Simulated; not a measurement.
# An input for Be

The cell (2 atoms) is Be as a measured crystal structure (space group P6_3/mmc). Source: COD entry 9012014; the sample's temperature and pressure aren't taken into account, and it need not be the stable phase.

Computed with DFT, PBE, PAW, plane waves, scalar-relativistic in a development build ahead of 0.2.0.

```yaml
crystal:
  lattice:
    - [2.29320024, 0.0, 0.0]
    - [-1.14660012, 1.98596966, 0.0]
    - [0.0, 0.0, 3.593]
  atoms:
    - { symbol: Be, position: [0.33333333, 0.66666667, 0.25] }
    - { symbol: Be, position: [0.66666667, 0.33333333, 0.75] }
hamiltonian:
  xc: pbe
  pseudopotentials: { kind: paw }
basis:
  ecutwfc: "420 ev/atom"
kpoints:
  mp_grid: { grid: [12, 12, 7] }
scf:
  occupations: { method: gaussian, width: 0.1 }
  lower_state_search: "off"
output:
  forces: true
  stress: true
```

The run was started with:
```sh
dft run input.yaml --threads 2 --pin off --max-ram 5120MiB --backend cpu --events-out ev --progress --plain --runs-dir out
```

Machine: 2 threads of AMD EPYC 9R14 (Zen 4), on a shared host.

Problem. Does the program run this input?

Solution. No, it refuses it: YAML parse error: error: line 13 column 12: unknown unit factor `ev/atom` [...]

Problem. What has to change?

Solution. The fault: cutoff in an unknown unit. The cutoff is an energy, such as 420 eV. Without it the same cell converges in 6 iterations, with no gap on the k-mesh.
